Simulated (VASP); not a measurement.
The system is Cs2SnBr6.

```
Cs Sn Br
1.0
     0.00000    5.49314    5.49314
     5.49314    0.00000    5.49314
     5.49314    5.49314    0.00000
Cs Sn Br
2 1 6
Direct
  0.75000 0.75000 0.75000
  0.25000 0.25000 0.25000
  0.00000 0.00000 0.00000
  0.23935 0.23935 0.76065
  0.76065 0.76065 0.23935
  0.76065 0.23935 0.23935
  0.23935 0.76065 0.23935
  0.23935 0.76065 0.76065
  0.76065 0.23935 0.76065
```

The cell is a database's computed one.

- Program: VASP 6.6.1
- Task: relaxation of cell and atoms
- Functional: PBEsol
- Potentials or basis: VASP PAW PBE potentials, release 64 (Cs_sv, Sn_d, Br)
- Cutoff: 600 eV
- k mesh: 4 × 4 × 4
- Occupations: gaussian, width 0.02 eV
- Spin: no spin polarisation

At the start: pressure -0.5 GPa; volume 36.83 Å³/atom.

Problem. How do energy, volume and symmetry change on relaxing?

Solution. Over 10 steps the energy falls by 2.5 meV/atom and the volume is 35.13 Å³/atom (-4.6 %); space group Fm-3m (No. 225, to 0.05 Å).

The path:
| step | energy change (eV) | largest force (eV/Å) | pressure (GPa) | volume (Å³) |
| --- | --- | --- | --- | --- |
| 1 | 0.0000 | 0.0162 | -0.48 | 331.51 |
| 2 | -0.0087 | 0.1042 | -0.06 | 326.28 |
| 3 | -0.0088 | 0.1177 | -0.02 | 325.72 |
| 4 | -0.0126 | 0.1011 | -0.01 | 324.18 |
| 5 | -0.0204 | 0.0515 | 0.01 | 319.59 |
| 6 | -0.0181 | 0.0484 | 0.09 | 310.55 |
| 7 | -0.0224 | 0.0129 | 0.04 | 315.94 |
| 8 | -0.0225 | 0.0108 | 0.04 | 315.74 |
| 9 | -0.0224 | 0.0157 | -0.06 | 316.73 |
| 10 | -0.0225 | 0.0002 | 0.00 | 316.14 |

Final structure:
```yaml
crystal:
  lattice:
    - [0.00000, 5.40689, 5.40689]
    - [5.40689, 0.00000, 5.40689]
    - [5.40689, 5.40689, 0.00000]
  atoms:
    - { symbol: Cs, position: [0.75000, 0.75000, 0.75000] }
    - { symbol: Cs, position: [0.25000, 0.25000, 0.25000] }
    - { symbol: Sn, position: [0.00000, 0.00000, 0.00000] }
    - { symbol: Br, position: [0.24264, 0.24264, 0.75736] }
    - { symbol: Br, position: [0.75736, 0.75736, 0.24264] }
    - { symbol: Br, position: [0.75736, 0.24264, 0.24264] }
    - { symbol: Br, position: [0.24264, 0.75736, 0.24264] }
    - { symbol: Br, position: [0.24264, 0.75736, 0.75736] }
    - { symbol: Br, position: [0.75736, 0.24264, 0.75736] }
```

Caveat: the PAW data sets were made with another functional, which shifts forces and pressure a little.

Timing: the PBEsol cell relaxation behind this (9 atoms in its input) took 20 min (wall time) on one MPI rank of AMD EPYC 9R45 (Zen 5). Command: `mpirun -np 1 vasp_std > vasp.out`. The host was shared with other jobs, which can slow a run.
